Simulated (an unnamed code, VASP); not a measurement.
## PtS in VASP and in the unnamed code

```
Pt S
1.0
     3.53158    0.00000    0.00000
     0.00000    3.53158    0.00000
     0.00000    0.00000    6.11225
Pt S
2 2
Direct
  0.50000 0.00000 0.50000
  0.00000 0.50000 0.00000
  0.00000 0.00000 0.75000
  0.00000 0.00000 0.25000
```

Alike in both runs: functional PBE; k mesh 10 × 10 × 6; occupations gaussian, width 0.02 eV; no spin polarisation.

The unnamed code relaxed the structure, and its values are those at the end. VASP's run is a single point on that final structure, the one shown.

|  | VASP | unnamed code |
| --- | --- | --- |
| version | VASP 6.6.1 | unnamed code |
| potentials or method | VASP PAW PBE potentials, release 64 (Pt, S) | scalar-relativistic, plane waves, PAW |
| plane-wave cutoff (eV) | 520 | 420 |
| valence electrons in the cell | 32 | 48 |

```csv
,VASP,unnamed code,unnamed code less VASP
gap on the k mesh at the Fermi level (eV),0.35,0.42,+0.067
least direct gap on the mesh (eV),0.35,0.42,+0.067
pressure (GPa),-0.3,0.0,+0.31
```

The functional is the same, so the differences come from potentials, cutoffs and numerics. The two sets of potentials don't hold the same shells in valence.

Caveats: spin-orbit coupling is left out, which moves the levels of the heavy elements. A k mesh can miss the band edges. A hybrid or GW would open this gap; PBE tends to underestimate it.

Run times:

- unnamed code: 70 s of wall time on 1 thread of an Arm Neoverse N1, started by `dft run input.yaml --threads 1 --pin off --max-ram 2560MiB --backend cpu --events-out ev --progress --plain --runs-dir out`.

Each time is that of a single run on a host shared with other jobs, which can slow it. The unnamed code's time covers its whole relaxation, of 4 steps. The unnamed code was a development build. These times show the scale of the cost.
